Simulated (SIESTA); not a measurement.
## LaSb under changes of volume

One of the cells (34.170 Å³/atom); the others are scaled copies at fixed shape and fractional positions:

```
La Sb
1.0
     0.00000    3.24500    3.24500
     3.24500    0.00000    3.24500
     3.24500    3.24500    0.00000
La Sb
1 1
Direct
  0.00000 0.00000 0.00000
  0.50000 0.50000 0.50000
```

```yaml
Program: SIESTA 5.4.2
Functional: BLYP
Potentials_or_basis: PseudoDojo 0.4 standard (PBE files)
Basis: DZP (energy shift 0.002 Ry; radii capped at 9.5 bohr)
Grid_cutoff: 800 Ry
Energy_shift: 0.002 Ry
k_mesh: 7 × 7 × 7
Occupations: fermi-dirac, width 0.05 eV
Spin: no spin polarisation
```

| volume (Å³/atom) | energy over the lowest point (meV/atom) | pressure (GPa) |
| --- | --- | --- |
| 32.120 | 145.18 | 10.2 |
| 32.803 | ? | ? |
| 33.487 | 73.04 | 6.9 |
| 34.170 | 46.58 | 5.5 |
| 34.853 | 26.07 | 4.2 |
| 35.537 | 10.66 | 3.0 |
| 36.220 | 0.00 | 1.9 |

Q: What does the run at 32.803 Å³/atom give?

A: Energy over the lowest point 105.74 meV/atom; pressure 8.4 GPa.

Worked out: A Birch-Murnaghan fit of order 3 (a polynomial in V^(-2/3)) to the other rows has no minimum within the range. It gives 105.66 meV/atom at 32.803 Å³/atom, against the run's 105.74, and -dE/dV = 8.4 GPa, against 8.4.

Energies are extrapolated to zero smearing.

Caveats: semicore shells carry a single zeta, which can move pressures by several GPa and volumes by a few percent; the potentials were made for another functional, which shifts forces and pressure; the basis of atomic orbitals isn't converged, which shifts pressures, moduli and gaps.

Time and hardware: 7 timed runs behind this (BLYP single point; inputs of 2 atoms) needed 48 to 70 s of wall time each (median 59 s), on one thread of Arm Neoverse V2. Launch command of the longest: `siesta LaSb.fdf > LaSb.out 2>&1`. The hosts were shared with other jobs.
